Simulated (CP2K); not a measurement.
**EuS under changes of volume**

One of the cells (26.424 Å³/atom); the others are scaled copies at fixed shape and fractional positions:

```
Eu S
1.0
     4.21224    0.00000    0.00000
     2.10612    3.64790    0.00000
     2.10612    1.21597    3.43928
Eu S
1 1
Direct
  0.00000 0.00000 0.00000
  0.50000 0.50000 0.50000
```

```yaml
Program: CP2K 2026.2
Functional: PBEsol
Potentials_or_basis: GTH_POTENTIALS Eu GTH-PBE-q17; POTENTIAL_UZH S GTH-PBE-q6; DZVP-MOLOPT-SR-GTH, DZVP-MOLOPT-PBE-GTH basis
Density_cutoff: 6123 eV
k_mesh: 8 × 8 × 8
Occupations: fermi-dirac, width 0.05 eV
Spin: collinear spin, ferromagnetic start
Starting_moments: "[7.0, 0.0] μB"
```

```csv
volume (Å³/atom),energy over the lowest point (meV/atom),pressure (GPa)
24.838,4.73,1.9
25.367,0.48,0.7
25.895,0.00,-0.4
26.424,2.96,-1.4
26.952,8.76,-2.3
27.481,?,?
28.009,29.15,-3.9
```

Q: What does the run at 27.481 Å³/atom give?

A: Energy over the lowest point 17.69 meV/atom; pressure -3.1 GPa.

Worked out: A Birch-Murnaghan fit of order 3 (a polynomial in V^(-2/3)) to the other rows has its minimum at 25.71 Å³/atom with B0 = V·E''(V) = 51 GPa and B' = 3.0. It gives 17.67 meV/atom at 27.481 Å³/atom, against the run's 17.69, and -dE/dV = -3.1 GPa, against -3.1.

Energies are extrapolated to zero smearing.

Caveats: the potentials were made for another functional, which shifts forces and pressure; the basis of atomic orbitals isn't converged, which shifts pressures, moduli and gaps; a cell with one magnetic atom can't hold antiferromagnetic order, which such compounds often take; without U or exact exchange the f levels are misplaced, which can close gaps and shift moments and volumes.

Cost: 7 timed runs behind this (PBEsol single point; inputs of 2 atoms) took 2 to 6 min of wall time each (median 4.6 min), on 4 threads of Arm Neoverse V1. Launch command: `OMP_NUM_THREADS=4 cp2k.psmp -i eus_eos.inp -o eus_eos.out`. The hosts were shared, so the times are rough.
